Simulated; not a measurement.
# Why doesn't this C calculation finish?

The cell (2 atoms) is C as a measured crystal structure (space group Fd-3m). Source: COD entry 9012292; it may be a high-temperature, high-pressure or metastable form.

Level of theory: DFT, PBE, PAW, plane waves, scalar-relativistic in a development build ahead of 0.2.0.

```yaml
crystal:
  lattice:
    - [0.0, 1.78342, 1.78342]
    - [1.78342, 0.0, 1.78342]
    - [1.78342, 1.78342, 0.0]
  atoms:
    - { symbol: C, position: [0.5, 0.5, 0.5] }
    - { symbol: C, position: [0.75, 0.75, 0.75] }
hamiltonian:
  xc: pbe
  pseudopotentials: { kind: paw }
basis:
  ecutwfc: 420
kpoints:
  mp_grid: { grid: [11, 11, 11] }
scf:
  occupations: { method: fermi_dirac, width: 0.1 }
  lower_state_search: "off"
  algorithm: density_mixing
  max_iter: 60
  mixing: { algorithm: anderson, ndim: 1, beta: 0.05, preconditioner: none }
output:
  forces: true
  stress: true
```

The starting density is a sum of atomic densities corrected by a trained network, so it is already close to self-consistency.

Gaps of semilocal functionals run low against measured ones.

The run was started with:
```sh
dft run input.yaml --threads 2 --pin off --max-ram 5120MiB --backend cpu --events-out ev --progress --plain --runs-dir out
```

Wall time and machine: 0.78 s on 2 threads of Arm Neoverse V2 (shared host), peak memory 0.21 GiB.

```
SCF iter   1: F=—  HF=-501.615279 eV  |F-HF|=—  |Δ(HF+E_count)|=         —  Δρ=1.76e-3  dr2=9.25e-5  ethr=1.77e-3  ⟨swp⟩=4.6  Hψ=2880  notcnv=0
SCF iter   2: F=—  HF=-501.615308 eV  |F-HF|=—  |Δ(HF+E_count)|=   2.89e-5  Δρ=1.71e-3  dr2=9.66e-5  ethr=1.16e-6  ⟨swp⟩=2.1  Hψ=1092  notcnv=0
SCF iter   3: F=—  HF=-501.615323 eV  |F-HF|=—  |Δ(HF+E_count)|=   1.52e-5  Δρ=1.62e-3  dr2=8.53e-5  ethr=1.16e-6  ⟨swp⟩=1.0  Hψ=448  notcnv=0
SCF iter   4: F=—  HF=-501.615337 eV  |F-HF|=—  |Δ(HF+E_count)|=   1.39e-5  Δρ=1.53e-3  dr2=7.53e-5  ethr=1.07e-6  ⟨swp⟩=1.0  Hψ=448  notcnv=0
SCF iter   5: F=—  HF=-501.615350 eV  |F-HF|=—  |Δ(HF+E_count)|=   1.27e-5  Δρ=1.45e-3  dr2=6.66e-5  ethr=9.42e-7  ⟨swp⟩=1.0  Hψ=448  notcnv=0
SCF iter   6: F=—  HF=-501.615361 eV  |F-HF|=—  |Δ(HF+E_count)|=   1.16e-5  Δρ=1.38e-3  dr2=5.89e-5  ethr=8.32e-7  ⟨swp⟩=1.0  Hψ=448  notcnv=0
SCF iter   7: F=—  HF=-501.615372 eV  |F-HF|=—  |Δ(HF+E_count)|=   1.06e-5  Δρ=1.31e-3  dr2=5.21e-5  ethr=7.36e-7  ⟨swp⟩=1.0  Hψ=448  notcnv=0
SCF iter   8: F=—  HF=-501.615382 eV  |F-HF|=—  |Δ(HF+E_count)|=   9.70e-6  Δρ=1.24e-3  dr2=4.61e-5  ethr=6.51e-7  ⟨swp⟩=1.0  Hψ=448  notcnv=0
SCF iter   9: F=—  HF=-501.615390 eV  |F-HF|=—  |Δ(HF+E_count)|=   8.86e-6  Δρ=1.17e-3  dr2=4.08e-5  ethr=5.76e-7  ⟨swp⟩=1.0  Hψ=448  notcnv=0
SCF iter  10: F=—  HF=-501.615398 eV  |F-HF|=—  |Δ(HF+E_count)|=   8.08e-6  Δρ=1.11e-3  dr2=3.61e-5  ethr=5.10e-7  ⟨swp⟩=1.0  Hψ=448  notcnv=0
[... 40 iterations left out ...]
SCF iter  51: F=—  HF=-501.615479 eV  |F-HF|=—  |Δ(HF+E_count)|=   1.60e-7  Δρ=1.34e-4  dr2=3.44e-7  ethr=4.78e-9  ⟨swp⟩=1.0  Hψ=448  notcnv=0
SCF iter  52: F=—  HF=-501.615479 eV  |F-HF|=—  |Δ(HF+E_count)|=   1.46e-7  Δρ=1.27e-4  dr2=3.10e-7  ethr=4.30e-9  ⟨swp⟩=1.0  Hψ=448  notcnv=0
SCF iter  53: F=—  HF=-501.615479 eV  |F-HF|=—  |Δ(HF+E_count)|=   1.32e-7  Δρ=1.21e-4  dr2=2.78e-7  ethr=3.87e-9  ⟨swp⟩=1.0  Hψ=448  notcnv=0
SCF iter  54: F=—  HF=-501.615479 eV  |F-HF|=—  |Δ(HF+E_count)|=   1.20e-7  Δρ=1.15e-4  dr2=2.51e-7  ethr=3.48e-9  ⟨swp⟩=1.0  Hψ=448  notcnv=0
SCF iter  55: F=—  HF=-501.615479 eV  |F-HF|=—  |Δ(HF+E_count)|=   1.09e-7  Δρ=1.10e-4  dr2=2.26e-7  ethr=3.13e-9  ⟨swp⟩=1.0  Hψ=448  notcnv=0
SCF iter  56: F=—  HF=-501.615479 eV  |F-HF|=—  |Δ(HF+E_count)|=   9.85e-8  Δρ=1.04e-4  dr2=2.03e-7  ethr=2.82e-9  ⟨swp⟩=1.0  Hψ=448  notcnv=0
SCF iter  57: F=—  HF=-501.615479 eV  |F-HF|=—  |Δ(HF+E_count)|=   8.94e-8  Δρ=9.92e-5  dr2=1.83e-7  ethr=2.54e-9  ⟨swp⟩=1.0  Hψ=448  notcnv=0
SCF iter  58: F=—  HF=-501.615480 eV  |F-HF|=—  |Δ(HF+E_count)|=   8.10e-8  Δρ=9.43e-5  dr2=1.65e-7  ethr=2.29e-9  ⟨swp⟩=1.0  Hψ=1120  notcnv=0
SCF iter  59: F=—  HF=-501.615480 eV  |F-HF|=—  |Δ(HF+E_count)|=   7.35e-8  Δρ=8.97e-5  dr2=1.49e-7  ethr=2.06e-9  ⟨swp⟩=1.0  Hψ=1120  notcnv=0
SCF iter  60: F=—  HF=-501.615480 eV  |F-HF|=—  |Δ(HF+E_count)|=   6.67e-8  Δρ=8.53e-5  dr2=1.34e-7  ethr=1.86e-9  ⟨swp⟩=1.0  Hψ=1120  notcnv=0
did not converge after 60 iterations: dr2 = 1.34e-7 (threshold 1.00e-7), under the density mixer `anderson` [...]
```

Q: What is going wrong, and which changes make it converge?

A: The residual is still falling at the end, but too slowly: by 2.8 decades in 60 iterations (from 9.2e-05 to 1.3e-07 eV); the run has run out of iterations. The setting at fault is “linear mixing, β 0.05, no preconditioner”: with the default settings (MSR1 mixing, preconditioner none) the same cell converges in 6 iterations, with a gap of 4.14 eV on the k-mesh. With simple mixing and a small β each step removes only a small part of the error. Changes that cure it: β raised to 0.5 (6 iterations); mixing history raised to 8 (6 iterations); iteration limit raised to 200 (63 iterations). No help: Kerker preconditioner added (still too slow, last residual 7e-07 eV).
